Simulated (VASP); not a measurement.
The system is MnAu.

```
CELL_PARAMETERS angstrom
3.20776 0.00000 0.00000
0.00000 3.20776 0.00000
0.00000 0.00000 3.20776
ATOMIC_POSITIONS crystal
Au 0.00000 0.00000 0.00000
Mn 0.50000 0.50000 0.50000
```

The cell comes from a database or a generator and needn't be the stable form of this composition.

| Item | Value |
| --- | --- |
| Program | VASP 6.6.1 |
| Task | single point |
| Functional | PBE |
| Potentials or basis | VASP PAW PBE potentials, release 64 (Au, Mn_pv) |
| Cutoff | 520 eV |
| k mesh | 8 × 8 × 8 |
| Occupations | fermi-dirac, width 0.05 eV |
| Spin | collinear spin, ferromagnetic start |
| Starting moments | [0.0, 4.0] μB |

On this cell: pressure 0.5 GPa; largest force zero by symmetry; net moment 4.06 μB per cell; site moments Au +0.05; Mn +3.87 μB; band gap on the k mesh none (metal or under the smearing width).

The same run follows on a disturbed copy (atoms moved at random, drawn with an rms of 0.05 Å):

```
Au Mn
1.0
     3.20776    0.00000    0.00000
     0.00000    3.20776    0.00000
     0.00000    0.00000    3.20776
Au Mn
1 1
Direct
  0.99936 0.99638 0.97845
  0.50045 0.51444 0.49863
```

Q: What does the disturbed cell give?

A: The energy (extrapolated to zero smearing) moves by +7.9 meV/atom; pressure 0.9 GPa; largest force 0.369 eV/Å; net moment 4.06 μB per cell; site moments Au +0.05; Mn +3.87 μB; band gap on the k mesh none (metal or under the smearing width).

Forces in eV/Å, atoms in the order of the input:
```
Au   0.015  0.246  0.274
Mn  -0.015 -0.246 -0.274
```

Stress tensor (GPa, compression positive):
```
1.03 0.02 0.02
0.02 0.87 0.31
0.02 0.31 0.83
```

Run times: of two timed runs behind this (PBE single point; inputs of 2 atoms), the shorter took 27 s of wall time and the longer 3.2 min, on one MPI rank of Intel Xeon Platinum 8488C (Sapphire Rapids). Launch command: `mpirun -np 1 vasp_std > vasp.out`. The hosts were shared with other jobs, which can slow a run.
